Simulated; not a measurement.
**Energy ranking of BaHCl structures**

The calculation used DFT PBE, scalar-relativistic, plane waves, PAW. Settings: cutoff 420 eV, Γ-centred meshes no coarser than 0.19 Å⁻¹ for metals and 0.3 Å⁻¹ for insulators (2π included), Gaussian smearing.

These are static lattice energies at zero pressure. Only the structures computed here compete, so a lower one can exist. No run is spin-polarised.

| # | started from | space group | atoms | V (Å³/atom) | ΔE (meV/atom) | gap on mesh (eV) |
| --- | --- | --- | --- | --- | --- | --- |
| 1 | database cell | P4/nmm (No. 129) | 6 | 23.6 | 0 | 3.46 |
| 2 | sites of a reported AlClO cell, changed | P4/nmm (No. 129) | 6 | 27.4 | 109 | 3.09 |
| 3 | sites of a reported TiSiNi cell, changed | Pnma (No. 62) | 12 | 25.8 | 155 | 3.28 |

The lowest structure: Space group P4/nmm (No. 129), tetragonal, a = 4.416 Å, c = 7.266 Å. Around Ba lie 4 H at 2.67 Å and 5 Cl at 3.26–3.28 Å; H has 4 Ba at 2.67 Å, 4 H at 3.12 Å and 4 Cl at 3.34 Å; Cl has 5 Ba at 3.26–3.28 Å and 4 H at 3.34 Å (next Cl at 3.85 Å). Its energy against the elements is -1.621 eV/atom. The zero of energy is the lowest elemental structures computed at the same level (Cl₂, H₂ as molecules); no fitted shifts are applied.

```xyz
6
Lattice="4.4165 0.0000 0.0000 0.0000 4.4165 0.0000 0.0000 0.0000 7.2664" Properties=species:S:1:pos:R:3 pbc="T T T"
Ba    0.0000    2.2082    1.5011
Ba    2.2082    0.0000    5.7654
H     0.0000    0.0000    0.0000
H     2.2082    2.2082    0.0000
Cl    0.0000    2.2082    4.7581
Cl    2.2082    0.0000    2.5084
```

The second: Space group P4/nmm (No. 129), tetragonal, a = 4.923 Å, c = 6.788 Å. Around Ba lie 4 H at 2.86 Å and 4 Cl at 3.13 Å; around H lie 4 Ba at 2.86 Å, 2 Cl at 3.39 Å and 4 H at 3.48 Å; Cl has 4 Ba at 3.13 Å, 2 H at 3.39 Å and 4 Cl at 3.48 Å.

Time and hardware: 10 of the runs behind this needed 3.5 s to 2.8 min of wall time each (median 26 s), on one thread of Arm Neoverse V1 or Arm Neoverse V2 (where recorded). For example: PBE relaxation (2 runs, 2 atoms), 9.1 to 20 s each; PBE cell relaxation (5 runs), 32 s to 2.8 min each. Launch command of the longest: `dft run input.yaml --threads 1 --pin off --max-ram 2560MiB --backend cpu --events-out ev --progress --plain --runs-dir out`. Each time covers all that its run computed. Some hosts were shared, and the program was a development build.
